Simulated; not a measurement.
Compressing ScPt

Level of theory: DFT PBEsol, scalar-relativistic, plane waves, PAW. Settings: 420 eV cutoff, 14×14×14 k-mesh, Gaussian smearing of 0.10 eV, no spin polarisation.

Reference structure (relaxed):

```
Sc Pt
1.0
     3.26027    0.00000    0.00000
     0.00000    3.26027    0.00000
     0.00000    0.00000    3.26027
Sc Pt
1 1
Direct
  0.50000 0.50000 0.50000
  0.00000 0.00000 0.00000
```

Cell and atoms are relaxed at each pressure within the symmetry of the start, at zero temperature, so transitions that lower the symmetry aren't seen. The k-mesh given is that at zero pressure and may differ at others. a, b and c are the lengths of the cell vectors above.

Spin–orbit coupling is left out, which can shift energies with elements as heavy as these.

| P (GPa) | V (Å³/atom) | V/V0 | a (Å) | b (Å) | c (Å) |
| --- | --- | --- | --- | --- | --- |
| -1 | 17.44 | 1.006 | 3.267 | 3.267 | 3.267 |
| 0 | 17.33 | 1.000 | 3.260 | 3.260 | 3.260 |
| 1 | 17.21 | 0.993 | 3.253 | 3.253 | 3.253 |
| 4 | 16.89 | 0.975 | 3.233 | 3.233 | 3.233 |
| 12 | 16.18 | 0.934 | 3.187 | 3.187 | 3.187 |
| 25 | 15.28 | 0.882 | 3.126 | 3.126 | 3.126 |
| 50 | 14.04 | 0.810 | 3.040 | 3.040 | 3.040 |
| 90 | 12.71 | 0.734 | 2.941 | 2.941 | 2.941 |

Question: What bulk modulus and pressure derivative fit these points?

Answer: A third-order Birch–Murnaghan fit gives B0 = 154 GPa and B0' = 4.1.

Timing: 8 of the runs behind this (inputs of 2 atoms) needed 7.6 to 16 s of wall time each (median 14 s), on one thread of Arm Neoverse V2. For example: PBEsol cell relaxation, 16 s. Launch command: `dft run input.yaml --threads 1 --pin off --max-ram 2560MiB --backend cpu --events-out ev --progress --plain --runs-dir out`. The hosts were shared, so the times are rough. The program was a development build.
